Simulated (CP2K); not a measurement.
The system is SnP.

```
Sn P
1.0
     4.07270    0.00000    0.00000
     0.45082    4.04767    0.00000
    -2.26176   -2.02384    2.71577
Sn P
1 1
Direct
  0.00061 0.00061 0.00000
  0.57139 0.57139 0.00000
```

The cell comes from a database or a generator and needn't be the stable form of this composition.

* Program: CP2K 2026.2
* Task: single point
* Functional: PBE
* Potentials or basis: POTENTIAL_UZH Sn GTH-PBE-q4, P GTH-PBE-q5; TZVP-MOLOPT-PBE-GTH basis
* Density cutoff: 6123 eV
* k mesh: 10 × 10 × 10
* Occupations: fermi-dirac, width 0.05 eV
* Spin: no spin polarisation

On this cell: pressure 2.9 GPa; largest force 0.141 eV/Å; band gap on the k mesh none (metal or under the smearing width).

The same run follows on a disturbed copy (atoms moved at random, drawn with an rms of 0.05 Å):

```
Sn P
1.0
     4.07270    0.00000    0.00000
     0.45082    4.04767    0.00000
    -2.26176   -2.02384    2.71577
Sn P
1 1
Cartesian
  -0.0440 0.0483 0.0035
  2.6300 2.3145 -0.0268
```

Problem. What changes?

Solution. The energy (extrapolated to zero smearing) moves by +14.6 meV/atom; pressure 3.6 GPa; largest force 0.550 eV/Å; band gap on the k mesh none (metal or under the smearing width).

Forces on the atoms (eV/Å):
```
Sn   0.538 -0.016 -0.113
P   -0.538  0.016  0.113
```

Stress tensor (GPa, compression positive):
```
 4.27  0.08 -0.07
 0.08  3.67 -0.07
-0.07 -0.07  2.76
```

Caveats: the basis of atomic orbitals isn't converged, which shifts pressures, moduli and gaps.

Of two timed runs behind this (PBE single point; inputs of 2 atoms), the shorter took 30 s of wall time and the longer 46 s, on one thread of Arm Neoverse V1. Launch command: `OMP_NUM_THREADS=1 cp2k.psmp -i snp_scf.inp -o snp_scf.out`. The hosts were shared, so the times are rough.
